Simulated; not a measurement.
AgBr: changes ranked by their effect on the pressure

```
CELL_PARAMETERS angstrom
0.00000 2.88605 2.88605
2.88605 0.00000 2.88605
2.88605 2.88605 0.00000
ATOMIC_POSITIONS crystal
Ag 0.50000 0.50000 0.50000
Br 0.00000 0.00000 0.00000
```

Atoms are numbered in the order listed.

The cell is COD entry 9011682, as deposited and not checked against the literature; nothing was relaxed.

These are results of DFT, PBE, all-electron LAPW, scalar-relativistic, not measurements.

Sampling and basis: a Γ-centred 7×7×7 k mesh, Fermi–Dirac smearing of 0.02 eV, basis error target 0.5 meV/atom, no spin polarisation.

In this reference run the pressure is 1.5 GPa (positive in compression). Each change below is made alone, on the same k mesh, with fractional coordinates held unless an atom is moved; x, y and z are the Cartesian axes.

(1) Order the changes by the shift of the pressure, most negative first.
A. no relativity
B. volume scaled by 1.025
C. functional pbesol
D. volume scaled by 0.975
E. atom 2 (Br) moved by (0.0849, 0.0849, 0.0000) Å
F. functional lda

## Answers

(1) F (-6.3 GPa), C (-3.8 GPa), B (-1.1 GPa), E (+0.2 GPa), D (+1.3 GPa), A (+2.0 GPa).

Time and hardware: 7 timed runs behind this (inputs of 2 atoms) took 4.8 to 16 s of wall time each (median 6.6 s), on one thread of various AMD EPYC, Arm Neoverse and Intel Xeon processors. The hosts were shared, so the times are rough. The program was a development build.
